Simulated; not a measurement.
How settings move the results for ZnAg

```
CELL_PARAMETERS angstrom
3.14234 0.00000 0.00000
0.00000 3.14234 0.00000
0.00000 0.00000 3.14234
ATOMIC_POSITIONS crystal
Zn 0.50000 0.50000 0.50000
Ag 0.00000 0.00000 0.00000
```

Atom numbers follow the list: Zn1, Ag2.

The cell is the one relaxed in the Materials Project (mp-1912), not relaxed further here; entries there can be hypothetical.

Level of theory: DFT, r2SCAN, PAW with the program's default frozen-core files, scalar-relativistic.

Numerical set-up: a Γ-centred 12×12×12 k mesh, Fermi–Dirac smearing of 0.05 eV, cutoff 500 eV, no spin polarisation; the PAW files were made with PBE, and the program remakes their frozen cores for this functional. One setting is then changed at a time.

```json
{"k mesh": "12×12×12 (base)", "free energy less the base's (meV/atom)": "0.0", "P (GPa)": "-0.05"}
{"k mesh": "4×4×4", "free energy less the base's (meV/atom)": "-24.6", "P (GPa)": "-1.15"}
{"k mesh": "6×6×6", "free energy less the base's (meV/atom)": "38.0", "P (GPa)": "0.37"}
{"k mesh": "9×9×9", "free energy less the base's (meV/atom)": "5.2", "P (GPa)": "0.00"}
{"k mesh": "17×17×17", "free energy less the base's (meV/atom)": "0.1", "P (GPa)": "-0.19"}
```

Run times: 5 timed runs behind this (inputs of 2 atoms) needed 2.8 to 15 s of wall time each (median 3.2 s), on one thread (processor not recorded). The program was a development build.
